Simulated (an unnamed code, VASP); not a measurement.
**Cr in VASP and in the unnamed code**

```
Cr
1.0
     2.43714    0.00000    0.00000
    -0.81238    2.29776    0.00000
     0.00000    0.00000   24.94959
Cr
6
Direct
  0.50000 0.50000 0.30061
  0.00000 0.00000 0.38036
  0.50000 0.50000 0.46012
  0.00000 0.00000 0.53988
  0.50000 0.50000 0.61964
  0.00000 0.00000 0.69939
```

Alike in both runs: task single point; functional PBEsol; k mesh 15 × 15 × 1; occupations gaussian, width 0.1 eV; no spin polarisation.

```csv
,VASP,unnamed code
version,VASP 6.6.1,unnamed code
potentials or method,"VASP PAW PBE potentials, release 64 (Cr_pv)","scalar-relativistic, plane waves, PAW"
plane-wave cutoff (eV),520,420
valence electrons in the cell,72,84
```

|  | VASP | unnamed code | unnamed code less VASP |
| --- | --- | --- | --- |
| gap on the k mesh at the Fermi level (eV) | none | none | - |
| rms of the force components (eV/Å) | 0.242 | 0.241 | -0.0011 |

Atom by atom the forces differ by 0.004 eV/Å (rms over components). A gap of «none» marks a metal or a gap that the smearing closes. The functional is the same, so the differences come from potentials, cutoffs and numerics. The two sets of potentials don't hold the same shells in valence.

Caveats: the PAW data sets were made with another functional, which shifts forces and pressure a little (VASP); the run has no spin polarisation. Spin polarisation is off, so any magnetic state and its effect on volume and gap are missing.
